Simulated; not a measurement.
Two states of NaGdS2

```
Gd S Na
1.0
     2.02274    1.16784    6.69651
    -4.04549    2.33567   13.39303
     0.00000   -2.33566    6.69651
Gd S Na
2 4 2
Cartesian
  0.0000 0.0000 0.0000
  -2.0227 1.1678 6.6965
  0.0000 0.0000 5.2032
  -2.0227 1.1678 11.8997
  0.0000 0.0000 14.8863
  -2.0227 1.1678 21.5829
  0.0000 0.0000 10.0448
  -2.0227 1.1678 16.7413
```

The numbers come from plane-wave PAW DFT: PBE, 420 eV, 5×3×5 Γ-centred k points, fermi-dirac occupations (width 0.0282 eV). Nothing was relaxed.

State A: Gd1 up, Gd2 up (collinear spin). State B: Gd1 down, Gd2 up (collinear spin).

Q: Compare the two self-consistent states.

A: State B is lower by 1.3 meV an atom at zero smearing.

```csv
state,free energy (meV/atom),largest moment in a small sphere (μB),net moment (μB/cell),gap on mesh (eV),pressure (GPa),largest force (eV/Å)
A,1.3,6.89,14.00,1.80,0.2,0.21
B,0.0,6.88,0.00,2.00,0.2,0.20
```

Origin: a database entry at a rescaled volume. Caveats: f shells without a U or exact exchange are poorly placed; an odd or shifted mesh can miss the band edges, so this level's true gap may be smaller.

Timing: of two timed runs behind this (inputs of 8 atoms), the shorter needed 65 s of wall time and the longer 1.8 min, on one thread (processor not recorded). The program was a development build.
